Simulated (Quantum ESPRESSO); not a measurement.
A calculation with Quantum ESPRESSO 7.5 of LiTaO3 (ASE script, structure from a POSCAR):

run.py

```python
import numpy as np
from ase.calculators.espresso import Espresso, EspressoProfile
from ase.io import read

atoms = read('POSCAR')

input_data = {
    'control': {'calculation': 'scf', 'prefix': 'pwscf', 'outdir': './tmp', 'tprnfor': True, 'tstress': True, 'disk_io': 'nowf'},
    'system': {'ecutwfc': 55.0, 'ecutrho': 440.0, 'nbnd': 45, 'occupations': 'smearing', 'smearing': 'fd', 'degauss': 0.00367493},
    'electrons': {'conv_thr': 2e-09, 'electron_maxstep': 120, 'mixing_beta': 0.5},
}
pseudopotentials = {'Li': 'li_pbe_v1.4.uspp.F.UPF', 'O': 'O.pbe-n-kjpaw_psl.0.1.UPF', 'Ta': 'Ta_pbe_v1.uspp.F.UPF'}
profile = EspressoProfile(command='pw.x', pseudo_dir='pseudo')
dft = Espresso(profile=profile, input_data=input_data, pseudopotentials=pseudopotentials, kpts=(6, 6, 6), koffset=(0, 0, 0))
atoms.calc = dft

print(f'energy {atoms.get_potential_energy():.8f} eV')
print('forces (eV/A)')
print(np.round(atoms.get_forces(), 6))
print('stress (eV/A^3, Voigt)')
print(np.round(atoms.get_stress(), 8))
print(f'Fermi level {dft.get_fermi_level():.4f} eV')
```

The input POSCAR:

```
LiTaO3
1.0
    2.5770000000      1.4878316437      4.5943333333
   -2.5770000000      1.4878316437      4.5943333333
    0.0000000000     -2.9756632874      4.5943333333
Ta O Li
2 6 2
Direct
    0.4991000000      0.4991000000      0.4991000000
    0.9991000000      0.9991000000      0.9991000000
    0.1363000000      0.7735700000      0.3807300000
    0.7735700000      0.3807300000      0.1363000000
    0.3807300000      0.1363000000      0.7735700000
    0.8807300000      0.2735700000      0.6363000000
    0.6363000000      0.8807300000      0.2735700000
    0.2735700000      0.6363000000      0.8807300000
    0.2192000000      0.2192000000      0.2192000000
    0.7192000000      0.7192000000      0.7192000000
```

Potentials or basis: SSSP 1.3 efficiency PBE.

Command:

```bash
$ OMP_NUM_THREADS=1 python run.py
```

**Question.** Write the same calculation in another form: native input, structure typed inline.

**Answer.** As run:

Contents of pw.in:

```
&CONTROL
  calculation = 'scf'
  prefix = 'pwscf'
  outdir = './tmp'
  pseudo_dir = './pseudo'
  tprnfor = .true.
  tstress = .true.
  disk_io = 'nowf'
/
&SYSTEM
  ibrav = 0
  nat = 10
  ntyp = 3
  ecutwfc = 55
  ecutrho = 440
  nbnd = 45
  occupations = 'smearing'
  smearing = 'fd'
  degauss = 0.00367493
/
&ELECTRONS
  conv_thr = 2d-09
  electron_maxstep = 120
  mixing_beta = 0.5
/
ATOMIC_SPECIES
Ta   180.9479 Ta_pbe_v1.uspp.F.UPF
O     15.9990 O.pbe-n-kjpaw_psl.0.1.UPF
Li     6.9400 li_pbe_v1.4.uspp.F.UPF
CELL_PARAMETERS angstrom
   2.5770000000    1.4878316437    4.5943333333
  -2.5770000000    1.4878316437    4.5943333333
   0.0000000000   -2.9756632874    4.5943333333
ATOMIC_POSITIONS crystal
Ta     0.4991000000    0.4991000000    0.4991000000
Ta     0.9991000000    0.9991000000    0.9991000000
O      0.1363000000    0.7735700000    0.3807300000
O      0.7735700000    0.3807300000    0.1363000000
O      0.3807300000    0.1363000000    0.7735700000
O      0.8807300000    0.2735700000    0.6363000000
O      0.6363000000    0.8807300000    0.2735700000
O      0.2735700000    0.6363000000    0.8807300000
Li     0.2192000000    0.2192000000    0.2192000000
Li     0.7192000000    0.7192000000    0.7192000000
K_POINTS automatic
6 6 6 0 0 0
```

Potentials or basis: SSSP 1.3 efficiency PBE.

Launch:

```sh
$ OMP_NUM_THREADS=1 pw.x -in pw.in > pw.out
```

Both were run:

|  | ASE script, structure from a POSCAR | native input, structure typed inline |
| --- | --- | --- |
| Pressure | 5.4 GPa | 5.4 GPa |
| Largest force | 0.273 eV/Å | 0.273 eV/Å |
| Band gap on the k mesh | 3.91 eV, indirect (least direct gap 3.93 eV) | 3.91 eV, indirect (least direct gap 3.93 eV) |

Keys that steer only the numerical path or the files written may differ.

Caveat: spin-orbit coupling is left out, which moves the levels of the heavy elements.

Timing: of two timed runs behind this (PBE single point; inputs of 10 atoms), the shorter needed 4.2 min of wall time and the longer 4.3 min, on one thread of Intel Xeon Platinum 8259CL (Skylake/Cascade Lake). The hosts were shared with other jobs, which can slow a run.
